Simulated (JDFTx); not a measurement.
The system is SiRu.

```
Ru Si
1.0
     2.91612    0.00000    0.00000
     0.00000    2.91612    0.00000
     0.00000    0.00000    2.91612
Ru Si
1 1
Direct
  0.00000 0.00000 0.00000
  0.50000 0.50000 0.50000
```

The cell comes from a database or a generator and needn't be the stable form of this composition.

| Item | Value |
| --- | --- |
| Program | JDFTx 1.7.0 (patched build) |
| Task | single point |
| Functional | PBE |
| Potentials or basis | PseudoDojo-SR-PBE-0.5-standard |
| Cutoff | 1143 eV |
| Density cutoff | 4572 eV |
| k mesh | 9 × 9 × 9 |
| Occupations | fermi-dirac, width 0.05 eV |
| Spin | no spin polarisation |

On this cell: pressure 6.0 GPa; largest force zero by symmetry; band gap on the k mesh none (metal or under the smearing width).

The same run follows on a disturbed copy (atoms moved at random, drawn with an rms of 0.05 Å):

```
CELL_PARAMETERS angstrom
2.91612 0.00000 0.00000
0.00000 2.91612 0.00000
0.00000 0.00000 2.91612
ATOMIC_POSITIONS crystal
Ru 0.99324 0.98727 0.99249
Si 0.49619 0.51272 0.50974
```

What changes?

The energy (extrapolated to zero smearing) moves by +10.5 meV/atom; pressure 6.7 GPa; largest force 0.468 eV/Å; band gap on the k mesh none (metal or under the smearing width).

Forces in eV/Å, atoms in the order of the input:
```
Ru   0.044  0.385  0.262
Si  -0.045 -0.385 -0.263
```

Stress tensor (GPa, compression positive):
```
6.82 0.17 0.12
0.17 6.64 1.00
0.12 1.00 6.74
```

Caveats: forces may be off by hundredths of an eV/Å (some runs).

Time and hardware: of two timed runs behind this (PBE single point; inputs of 2 atoms), the shorter took 40 s of wall time and the longer 6.2 min, on one thread of Arm Neoverse V2. Launch command: `jdftx -c 1 -i SiRu.in -o SiRu.out`. The hosts were shared with other jobs, which can slow a run.
